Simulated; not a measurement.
Two states of NiSO4

```yaml
crystal:
  lattice:
    - [2.57117, 3.91136, 0.00000]
    - [2.57117, -3.91136, 0.00000]
    - [0.00000, 0.00000, -6.32243]
  atoms:
    - { symbol: Ni, position: [0.00000, 0.00000, 0.00000] }
    - { symbol: Ni, position: [0.00000, 0.00000, 0.50000] }
    - { symbol: O, position: [0.25000, 0.75000, 0.98000] }
    - { symbol: O, position: [0.75000, 0.25000, 0.48000] }
    - { symbol: O, position: [0.75000, 0.25000, 0.02000] }
    - { symbol: O, position: [0.25000, 0.75000, 0.52000] }
    - { symbol: S, position: [0.35000, 0.65000, 0.75000] }
    - { symbol: S, position: [0.65000, 0.35000, 0.25000] }
    - { symbol: O, position: [0.72200, 0.77800, 0.75000] }
    - { symbol: O, position: [0.27800, 0.22200, 0.25000] }
    - { symbol: O, position: [0.77800, 0.72200, 0.25000] }
    - { symbol: O, position: [0.22200, 0.27800, 0.75000] }
```

Method: PBE; PAW, plane waves to 420 eV, 4×4×3 Γ-centred mesh, fermi-dirac occupations (width 0.0133 eV), atoms fixed.

State A: Ni1 up, Ni2 down (collinear spin). State B: Ni1 up, Ni2 up (collinear spin).

Q: Which state is lower, and how do they differ?

A: State A is lower by 9.6 meV an atom at zero smearing.

```
state  free energy (meV/atom)  largest moment in a small sphere (μB)  net moment (μB/cell)  gap on mesh (eV)  pressure (GPa)  largest force (eV/Å)
    A                     0.0                                   1.51                  0.00              1.08           -10.8                  5.32
    B                     9.6                                   1.56                  4.00              0.54           -10.6                  5.36
```

Origin: a database entry at a rescaled volume. Caveats: forces this large suggest misplaced atoms in the database entry; atoms or cell far from equilibrium; gaps of Fe, Co and Ni magnets come out low on these datasets; an odd or shifted mesh can miss the band edges, so this level's true gap may be smaller.

Run times: of two timed runs behind this (inputs of 12 atoms), the shorter needed 44 s of wall time and the longer 51 s, on 2 threads (processor not recorded). The program was a development build.
